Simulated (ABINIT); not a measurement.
Runs of ABINIT 10.8.3 (patched build) on TiTe. Symmetry: P6_3/mmc, No. 194, hexagonal system. Conventional cell: a = 3.842 Å, b = 3.842 Å, c = 6.403 Å, α = 90.00°, β = 90.00°, γ = 120.00°. Te (site symmetry -6m2) is surrounded by 6 Ti at 2.74 Å. Ti (site symmetry -3m) is surrounded by 6 Te at 2.74 Å. 

```csv
task,level,potentials or basis,k mesh,cutoff (eV),stop of the response cycle (tolvrs),acoustic sum rule (asr),fine-grid cutoff,bands in the sums,broadening (eV),gap on the mesh (eV),pressure (GPa)
single point,LDA,PseudoDojo NC SR LDA v0.4 stringent,6 × 6 × 3,1061,-,-,-,-,-,none,-12.8
phonons,PBEsol,JTH PAW PBE v2.0,"6 × 6 × 4, shifted",354,1e-09,2,707.496 eV,-,-,-,(a)
single point,PBEsol,JTH PAW PBE v2.0,6 × 6 × 3,354,-,-,707.496 eV,-,-,none,4.0
optical spectrum,LDA,PseudoDojo NC SR LDA v0.4 stringent,"8 × 8 × 4, shifted",1061,-,-,-,48,0.2,-,-12.6
```

Alike in all rows: no spin polarisation; cell as given; smearing fermi-dirac 0.05 eV.

Fill in the values left out.

(a) 4.2.

Caveats: the PAW data sets were made with another functional, which shifts forces and pressure a little (some runs); the mesh is coarse for a metal's response (some runs); the cell is more than 3 GPa from zero pressure, which shifts response properties (some runs); the intraband (Drude) term is left out (some runs); spectra need much finer meshes, so this one isn't converged (some runs); independent-particle spectra lack excitons (some runs).

A k mesh can miss the band edges, and the runs leave out spin-orbit coupling on Te.

A gap of «none» marks a metal or a gap under the smearing width.

The runs don't all hold the same shells in valence.

Timing: 4 timed runs behind this took 12 s to 2.3 min of wall time each, on 4 MPI ranks of Arm Neoverse V1 or Arm Neoverse V2. Among them: PBEsol single point (4 atoms), 12 s; LDA single point (4 atoms), 56 s; PBEsol phonon run, 1.7 min. The times give a sense of scale, and aren't a controlled comparison. The hosts were shared, so the times are rough.
